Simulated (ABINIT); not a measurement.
Crystal: BiO.

```
CELL_PARAMETERS angstrom
1.99990 1.15464 3.12233
-1.99990 1.15464 3.12233
0.00000 -2.30928 3.12233
ATOMIC_POSITIONS crystal
Bi 0.00727 0.00727 0.00727
O 0.26773 0.26773 0.26773
```

The cell comes from a database or a generator and needn't be the stable form of this composition.

| Quantity | Value |
| --- | --- |
| Program | ABINIT 10.8.3 (patched build) |
| Task | single point |
| Functional | PBE |
| Potentials or basis | JTH PAW PBE v2.0 |
| Cutoff | 626 eV |
| k mesh | 8 × 8 × 8 |
| Occupations | fermi-dirac, width 0.05 eV |
| Spin | no spin polarisation |

On this cell: pressure 0.1 GPa; largest force 0.015 eV/Å; band gap on the k mesh none (metal or under the smearing width).

The same run follows on a disturbed copy (atoms moved at random, drawn with an rms of 0.05 Å):

```
CELL_PARAMETERS angstrom
1.99990 1.15464 3.12233
-1.99990 1.15464 3.12233
0.00000 -2.30928 3.12233
ATOMIC_POSITIONS crystal
Bi 0.01275 0.01341 0.99617
O 0.26991 0.27340 0.26041
```

Task: What does the disturbed cell give?

Result: The energy (extrapolated to zero smearing) moves by +0.1 meV/atom; pressure 0.1 GPa; largest force 0.022 eV/Å; band gap on the k mesh none (metal or under the smearing width).

Forces on the atoms (eV/Å):
```
Bi  -0.005 -0.015  0.016
O    0.005  0.015 -0.016
```

Stress tensor (GPa, compression positive):
```
 0.04 -0.03 -0.05
-0.03  0.20 -0.11
-0.05 -0.11  0.12
```

Caveats: spin-orbit coupling is left out, which moves the levels of the heavy elements; an odd number of electrons without spin polarisation forces a metal; a magnetic or distorted state may lie lower.

Run times: of two timed runs behind this (PBE single point; inputs of 2 atoms), the shorter took 49 s of wall time and the longer 3.5 min, on one thread of Arm Neoverse V2. Launch command: `abinit run.abi > log 2>&1`. The hosts were shared with other jobs.
